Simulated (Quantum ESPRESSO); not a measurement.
MnRh:

```
Rh Mn
1.0
     3.04400    0.00000    0.00000
     0.00000    3.04400    0.00000
     0.00000    0.00000    3.04400
Rh Mn
1 1
Direct
  0.50000 0.50000 0.50000
  0.00000 0.00000 0.00000
```

```yaml
Program: Quantum ESPRESSO 7.5
Task: single point
Functional: PBEsol
Potentials_or_basis: GBRV 1.5 PBEsol
Cutoff: 612 eV
Density_cutoff: 4898 eV
k_mesh: 9 × 9 × 9
Occupations: fermi-dirac, width 0.05 eV
Spin: collinear spin, ferromagnetic start
Starting_moments: "[0.6, 4.0] μB"
```

On this cell: pressure -10.0 GPa; largest force zero by symmetry; net moment 4.08 μB per cell; site moments Rh +0.50; Mn +3.48 μB; band gap on the k mesh none (metal or under the smearing width).

The same run follows on a disturbed copy (atoms moved at random, drawn with an rms of 0.05 Å):

```
Rh Mn
1.0
     3.04400    0.00000    0.00000
     0.00000    3.04400    0.00000
     0.00000    0.00000    3.04400
Rh Mn
1 1
Direct
  0.51724 0.48906 0.51121
  0.99562 0.98438 0.01042
```

Task: What does the disturbed cell give?

Result: The energy (extrapolated to zero smearing) moves by +6.3 meV/atom; pressure -9.8 GPa; largest force 0.374 eV/Å; net moment 4.08 μB per cell; site moments Rh +0.50; Mn +3.46 μB; band gap on the k mesh none (metal or under the smearing width).

Forces on the atoms (eV/Å):
```
Rh  -0.365 -0.080 -0.013
Mn   0.365  0.080  0.013
```

Stress tensor (GPa, compression positive):
```
-9.92  0.07  0.01
 0.07 -9.67  0.00
 0.01  0.00 -9.66
```

Time and hardware: of two timed runs behind this (PBEsol single point; inputs of 2 atoms), the shorter took 44 s of wall time and the longer 3.9 min, on 2 MPI ranks of Intel Xeon at 2.5 GHz (Skylake/Cascade Lake). Launch command of the longer: `OMP_NUM_THREADS=1 mpirun -n 2 pw.x -nk 2 -in pw.in > pw.out`. The hosts were shared with other jobs.
